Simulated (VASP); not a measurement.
# W7S16 (a cell with a defect) in VASP: a series of runs, part 2 of 2

VASP 6.6.1. Earlier steps stand in the parts before.

### 3 Single point, PBEsol, collinear spin, ferromagnetic start

Contents of INCAR:

```
SYSTEM = W7S16
  ALGO = Normal
  EDIFF = 1E-5
  ENCUT = 350
  GGA = PS
  ISIF = 2
  ISMEAR = 0
  ISPIN = 2
  ISYM = 0
  KPAR = 4
  LASPH = .TRUE.
  LCHARG = .FALSE.
  LMAXMIX = 4
  LORBIT = 11
  LREAL = Auto
  LWAVE = .FALSE.
  MAGMOM = 0 0 0 0 0 0 0 0 0 0 0 0.5 0.5 0.5 0 0 0 0 0 0.5 0.5 0.5 0
  NBANDS = 118
  NELECT = 193.0
  NELM = 120
  PREC = Accurate
  SIGMA = 0.03
```

Contents of KPOINTS:

```
k-points
0
G
  3 3 2
  0 0 0
```

Contents of POSCAR:

```
W7S16                                   
1.0
    6.3064000000      0.0000000000      0.0000000000
   -3.1532000000      5.4615026064      0.0000000000
    0.0000000000      0.0000000000     12.3230000000
  W               S             
     7    16
Direct
     0.1762879858524634    0.8417233724295556    0.2503570074269316
     0.6610148309794804    0.3262084456973329    0.2498490029601064
     0.6626478859384269    0.8420955741098096    0.2504302019618024
     0.3338298712389805    0.1667799250549012    0.7501808067047553
     0.3336795708404619    0.6669877381883859    0.7502361671433865
     0.8335381547376572    0.1666529062645397    0.7501830443835512
     0.8336990662016541    0.6667707868095324    0.7502963319931901
     0.1671645858308744    0.3336178328013012    0.6235276423977725
     0.1671012394220916    0.8335603029407188    0.6232601311947971
     0.6671527798897572    0.3334820044393298    0.6232807543071109
     0.6668075440056913    0.8333878246169645    0.6232237269569757
     0.3314336542996583    0.1715916019036814    0.1255204195120719
     0.3350767306633306    0.6732504659542398    0.1237318032285625
     0.8333892391732600    0.1707611432669304    0.1246380626547437
     0.8335408028969763    0.6700899495506814    0.1263722411906339
     0.1670463947605046    0.3334582546965086    0.8769399837107660
     0.1671959796349103    0.8336829960436741    0.8772368181318309
     0.6672053055020097    0.3335256698178627    0.8772500615124256
     0.6668784713506845    0.8336246655860243    0.8772211476166606
     0.3337602390084241    0.1670323755472304    0.3768783070267687
     0.3295451775800919    0.6614994207520398    0.3731145019158668
     0.8301141091698016    0.1675248069767323    0.3766549830364740
     0.8330023810227993    0.6687819365520291    0.3742098530328084
```

Potentials or basis: VASP PAW PBE potentials, release 64 (W_sv, S).

Launch:

```bash
cat potpaw_PBE.64/W_sv/POTCAR potpaw_PBE.64/S/POTCAR > POTCAR
mpirun -np 4 vasp_std > vasp.out
```

Run time: 4.1 min. Hardware: 4 MPI ranks of Intel Xeon 6975P-C (Granite Rapids), shared host; peak memory 0.66 GiB.

Results (log left out):

* Free energy: -188.2372 eV
* Largest force: 0.351 eV/Å
* Band gap on the k mesh: none (metal or under the smearing width)
* Net moment: 0.71 μB per cell
* Site moments: W +0.07, +0.01; S +0.00, +0.04, +0.03 μB
* Valence electrons inside the program's atomic spheres: W 12.02, 12.05, 12.04; S 3.69, 3.68, 3.63, 3.62, 3.67

Forces in eV/Å, atoms in the order of the input:
```
W    0.179 -0.001  0.046
W    0.005 -0.102 -0.135
W   -0.174 -0.015  0.106
W   -0.007  0.014  0.023
W    0.007 -0.009  0.006
W    0.014  0.019  0.013
W   -0.009  0.022 -0.012
S   -0.005 -0.007  0.000
S   -0.020 -0.012  0.024
S   -0.006  0.022  0.031
S    0.024 -0.009  0.032
S    0.111 -0.006 -0.049
S   -0.001  0.340 -0.085
S   -0.164  0.005 -0.027
S   -0.015 -0.017 -0.074
S   -0.003  0.001 -0.013
S   -0.020 -0.013 -0.036
S   -0.009  0.007 -0.035
S    0.025 -0.019 -0.040
S    0.230 -0.151  0.053
S   -0.006  0.101  0.092
S   -0.142 -0.171  0.028
S   -0.013  0.001  0.050
```

Levels at points of the mesh, in eV from the Fermi level:
Spin up:
```csv
k point,band 94,band 95,band 96,band 97,band 98,band 99,band 100,band 101
"(0.00, 0.00, 0.00)",-0.84,-0.61,-0.56,0.00,0.31,0.31,1.14,2.23
"(0.00, 0.00, 0.50)",-0.81,-0.61,-0.57,0.31,0.31,0.33,1.10,2.23
```
Spin down:
| k point | band 94 | band 95 | band 96 | band 97 | band 98 | band 99 |
| --- | --- | --- | --- | --- | --- | --- |
| (0.00, 0.00, 0.00) | -0.81 | -0.53 | -0.48 | 0.03 | 0.40 | 0.41 |
| (0.00, 0.00, 0.50) | -0.78 | -0.53 | -0.49 | 0.34 | 0.41 | 0.42 |

Caveat: the k mesh is coarse (spacing up to 0.38 Å⁻¹), so the values aren't converged; the cell is charged against a uniform background, so pressure and absolute levels hang on convention; the PAW data sets were made with another functional, which shifts forces and pressure a little.

### 4 Single point, LDA, collinear spin, ferromagnetic start

Edit INCAR of step 3 so:

```diff
@@ -4,3 +4,2 @@
   ENCUT = 350
-  GGA = PS
   ISIF = 2
@@ -20,2 +19,3 @@
   NELM = 120
+  NUPDOWN = 3
   PREC = Accurate
```

KPOINTS is that of step 3.

POSCAR is that of step 3.

Potentials or basis: VASP PAW LDA potentials, release 64 (W_sv, S).

Launch:

```bash
cat potpaw_LDA.64/W_sv/POTCAR potpaw_LDA.64/S/POTCAR > POTCAR
mpirun -np 4 vasp_std > vasp.out
```

It took 3.3 min on 4 MPI ranks of Intel Xeon 6975P-C (Granite Rapids), shared host; peak memory 0.51 GiB.

Results (log left out):

| Item | Value |
| --- | --- |
| Free energy | -195.1231 eV |
| Largest force | 0.185 eV/Å |
| Net moment | 3.00 μB per cell |
| Site moments | W +0.17, +0.08, +0.09; S +0.01, +0.17, +0.19, +0.02, +0.18 μB |
| Valence electrons inside the program's atomic spheres | W 12.04, 12.05, 12.07, 12.06; S 3.69, 3.64, 3.68 |

Forces on the atoms (eV/Å):
```
W   -0.021 -0.036  0.006
W    0.006  0.030  0.000
W    0.011 -0.047  0.008
W    0.008  0.002  0.021
W    0.006  0.008  0.008
W   -0.005  0.007  0.013
W   -0.008  0.013 -0.010
S   -0.005 -0.004  0.168
S   -0.001 -0.005  0.172
S   -0.004  0.005  0.175
S    0.006 -0.001  0.181
S    0.059 -0.021  0.113
S   -0.003  0.059  0.112
S   -0.045 -0.028  0.124
S   -0.004 -0.002  0.153
S   -0.002  0.001 -0.180
S   -0.002 -0.002 -0.182
S   -0.009 -0.009 -0.185
S    0.008 -0.007 -0.184
S    0.051 -0.022 -0.112
S   -0.004  0.084 -0.106
S   -0.043 -0.027 -0.123
S    0.001  0.004 -0.173
```

Caveat: the k mesh is coarse (spacing up to 0.38 Å⁻¹), so the values aren't converged; the cell is charged against a uniform background, so pressure and absolute levels hang on convention; the total moment is fixed, so each spin has its own Fermi level.

### 5 Overview

| task | level | potentials or basis | fixed moment (μB) | cell | moment (μB) | largest force (eV/Å) |
| --- | --- | --- | --- | --- | --- | --- |
| relaxation of the atoms | PBEsol | VASP PAW PBE potentials, release 64 (W_sv, S) | 3 | atoms relaxed from: atoms moved at random, drawn with an rms of 0.05 Å | 3.00 | 0.02 |
| single point | PBEsol | VASP PAW PBE potentials, release 64 (W_sv, S) | - | as given | 0.71 | 0.35 |
| single point | LDA | VASP PAW LDA potentials, release 64 (W_sv, S) | 3 | as given | 3.00 | 0.19 |

Alike in all rows: spin collinear, ferromagnetic start; k mesh 3 × 3 × 2; cutoff (eV) 350; smearing gaussian 0.03 eV; the mesh is coarse, so values aren't converged.

Caveats: all runs use coarse meshes; the cell is charged against a uniform background, so pressure and absolute levels hang on convention; the PAW data sets were made with another functional, which shifts forces and pressure a little (some runs); the total moment is fixed, so each spin has its own Fermi level (some runs).

Absolute energies hang on the potentials; compare differences alone.
